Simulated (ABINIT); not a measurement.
The system is HfS2.

```
Hf S
1.0
     3.63966    0.00000    0.00000
    -1.81983    3.15204    0.00000
     0.00000    0.00000    6.05556
Hf S
1 2
Direct
  0.00000 0.00000 0.00000
  0.33333 0.66667 0.23605
  0.66667 0.33333 0.76395
```

The cell is a database's computed one.

Base run:

```yaml
Program: ABINIT 10.8.3 (patched build)
Functional: LDA
Potentials_or_basis: JTH PAW PBE v2.0
Cutoff: 653 eV
k_mesh: 8 × 8 × 5
Occupations: fermi-dirac, width 0.05 eV
Spin: no spin polarisation
```

Its results: band gap on the k mesh 1.06 eV, indirect (least direct gap 1.77 eV); pressure -4.1 GPa; largest force 0.233 eV/Å.

Q: The run is repeated on the same cell with these changes: functional from LDA to revPBE. What comes out?

A: Band gap on the k mesh 1.27 eV, indirect (least direct gap 1.98 eV); pressure 3.2 GPa; largest force 0.234 eV/Å.

revPBE binds less tightly than LDA, so the same cell stands under more pressure.

Caveats: the PAW data sets were made with another functional, which shifts forces and pressure a little; spin-orbit coupling is left out, which moves the levels of the heavy elements; an odd mesh through Γ misses points on the zone boundary, where band edges often lie; this functional lacks dispersion, which binds the layers, so the pressure and a relaxed spacing across them are unreliable (some runs).

Wall-clock times with 3 atoms in the input: LDA single point, 55 s; revPBE single point, 57 s. They ran on one thread of Arm Neoverse V2. Launch command: `abinit run.abi > log 2>&1`. This isn't a like-for-like benchmark. The hosts were shared with other jobs, which can slow a run.
